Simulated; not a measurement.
# SbBr3 with Se replacing Br: gradients before and after relaxing the atoms

Start: a supercell of SbBr3 (space group P2_12_12_1) built from a Materials Project structure (computed, not necessarily an observed phase), with all atoms left at the host's positions.

```
CELL_PARAMETERS angstrom
8.86649 0.00000 0.00000
0.00000 10.30971 0.00000
0.00000 0.00000 12.86525
ATOMIC_POSITIONS crystal
Sb 0.12087 0.50275 0.47538
Sb 0.62087 0.50275 0.47538
Sb 0.37087 0.99725 0.52462
Sb 0.87087 0.99725 0.52462
Sb 0.37913 0.00275 0.02462
Sb 0.87913 0.00275 0.02462
Sb 0.12913 0.49725 0.97538
Sb 0.62913 0.49725 0.97538
Br 0.26908 0.32371 0.38556
Br 0.76908 0.32371 0.38556
Br 0.01908 0.17629 0.61444
Br 0.51908 0.17629 0.61444
Br 0.23092 0.82371 0.11444
Br 0.73092 0.82371 0.11444
Br 0.48092 0.67629 0.88556
Br 0.98092 0.67629 0.88556
Se 0.48419 0.50060 0.14518
Br 0.98419 0.50060 0.14518
Br 0.23419 0.99940 0.85482
Br 0.73419 0.99940 0.85482
Br 0.01581 0.00060 0.35482
Br 0.51581 0.00060 0.35482
Br 0.26581 0.49940 0.64518
Br 0.76581 0.49940 0.64518
Br 0.47961 0.31914 0.88459
Br 0.97961 0.31914 0.88459
Br 0.22961 0.18086 0.11541
Br 0.72961 0.18086 0.11541
Br 0.02039 0.81914 0.61541
Br 0.52039 0.81914 0.61541
Br 0.27039 0.68086 0.38459
Br 0.77039 0.68086 0.38459
```

Atoms are numbered from 1 in the order listed; like atoms form one site, named after its first atom.

The numbers come from a DFT calculation (PBE, plane waves and PAW, scalar-relativistic, 420 eV cutoff, Γ-centred 2×2×2 k-points, Fermi–Dirac smearing 0.01 eV, cell charge -1).

The largest force at the start is 1.7 eV/Å. Relaxing the ions at fixed cell moves them by 1.786 Å at most (atom 16, Br) and 0.756 Å rms.

```csv
site,atom,moved (Å),first shell before,first shell after,V_zz before (10²¹ V/m²),η before
Sb1,1,0.501,3 Br at 2.53–2.55 Å,3 Br at 2.55–2.57 Å,-19.65,0.08
Sb3,3,0.438,3 Br at 2.53–2.55 Å,3 Br at 2.55–2.57 Å,-20.3,0.09
Sb5,5,0.731,3 Br at 2.53–2.55 Å,3 Br at 2.52–2.73 Å; also 3 Br at 3.13–3.32 Å,-20.0,0.10
Sb6,6,0.836,3 Br at 2.53–2.55 Å,3 Br at 2.59–2.70 Å; also 3 Br at 3.00–3.37 Å,-20.2,0.03
Sb7,7,0.998,3 Br at 2.53–2.55 Å,"2 Br at 2.56–2.66 Å, 1 Se at 2.66 Å; also 2 Br at 3.23–3.26 Å",-17.62,0.27
Sb8,8,0.650,"1 Se at 2.53 Å, 2 Br at 2.54–2.55 Å","2 Br at 2.55–2.68 Å, 1 Se at 2.63 Å; also 1 Br at 3.23 Å",-40.9,0.27
Br13,13,1.751,1 Sb at 2.54 Å,1 Sb at 2.52 Å,45.2,0.06
Br14,14,1.663,1 Sb at 2.54 Å,1 Sb at 2.59 Å,45.7,0.07
Br15,15,1.599,1 Sb at 2.54 Å,1 Sb at 2.55 Å,36.6,0.13
Br16,16,1.786,1 Sb at 2.54 Å,1 Sb at 2.56 Å,42.0,0.06
Se,17,0.513,1 Sb at 2.53 Å,"2 Sb at 2.63–2.66 Å, angle 99°",34.7,0.13
Br20,20,0.386,1 Sb at 2.53 Å,1 Sb at 2.70 Å; also 1 Sb at 3.13 Å,44.6,0.09
Br25,25,0.231,1 Sb at 2.55 Å,1 Sb at 2.68 Å; also 2 Sb at 3.26–3.32 Å,36.0,0.12
Br26,26,0.502,1 Sb at 2.55 Å,3 Sb at 3.00–3.23 Å,41.5,0.09
Br27,27,0.503,1 Sb at 2.55 Å,1 Sb at 2.73 Å; also 2 Sb at 3.19–3.37 Å,45.0,0.07
```

Problem. How do the gradients change?

Solution. 

| site | atom | V_zz after | η after | change of V_zz |
| --- | --- | --- | --- | --- |
| Sb1 | 1 | -19.73 | 0.05 | -0.08 |
| Sb3 | 3 | -19.55 | 0.07 | +0.79 |
| Sb5 | 5 | -20.3 | 0.44 | – |
| Sb6 | 6 | -16.35 | 0.43 | – |
| Sb7 | 7 | -17.19 | 0.97 | – |
| Sb8 | 8 | 23.7 | 0.82 | – |
| Br13 | 13 | 46.6 | 0.06 | +1.40 |
| Br14 | 14 | 37.8 | 0.07 | -7.85 |
| Br15 | 15 | 45.5 | 0.09 | +8.88 |
| Br16 | 16 | 44.6 | 0.11 | +2.63 |
| Se | 17 | -29.9 | 0.34 | – |
| Br20 | 20 | 30.6 | 0.92 | -13.97 |
| Br25 | 25 | 33.7 | 0.14 | -2.27 |
| Br26 | 26 | 7.13 | 0.57 | – |
| Br27 | 27 | 27.0 | 0.43 | -18.01 |

The largest change of V_zz along a kept axis is on Br27, from 45.0 to 27.0. The whole tensor moves most on Br26, by 42.84 along its most changed direction. In per cent, |V_zz| changes by -4 to 0 on Sb, -40 to +24 on Br (all sites that start above 0.5, bar those whose gradient vanishes or changes sign or whose main axis turns by over 40°). Where |V_zz| stays above 0.1 and the axes keep their order, η moves most on Br20, from 0.09 to 0.92. On Br25 V_xx and V_yy change places (or their axes turn by over 50°), so the two values of η hide a larger change. On Br26, Sb8, Se, Sb6, Sb5, Sb7 the largest principal value lies along another axis in the second run, so the two V_zz can't be compared directly. The table leaves out 17 of the 32 sites, with |V_zz| up to 46.49; their tensors move by 32.03 at most along any direction. The statements above cover all sites. The host's own positions weren't relaxed first, so part of the change far from the defect can be the host's relaxation.

The defect repeats with the cell of 32 atoms, so it feels its images: sites between two images don't show the values beside a lone defect, and zeros or small values of η there can come from the images' arrangement. Br and Sb carry a gradient in the pure host already, so the values there aren't the defect's effect alone. A uniform background compensates the cell's charge. With these PAW files V_zz is typically within 2 to 3 % of all-electron values, but misses above 10 % occur on Sb.
Before: Without spin–orbit coupling (the program notes it for Sb) the gradients can shift by some per cent, and by up to a factor of two, as the program warns. The neighbours have not yet relaxed around the defect (largest force 1.7 eV/Å), so a real crystal will differ.
After: Without spin–orbit coupling (the program notes it for Sb) the gradients can shift by some per cent, and by up to a factor of two, as the program warns.

Of two timed runs behind this (inputs of 32 atoms), the shorter needed 61 s of wall time and the longer 19 min, on 4 threads of Arm Neoverse V1. Launch command: `dft run input.yaml --threads 4 --pin off --max-ram 8192MiB --backend cpu --events-out ev --progress --plain --runs-dir out`. The machines were shared, so the times are rough. The program was a development build.
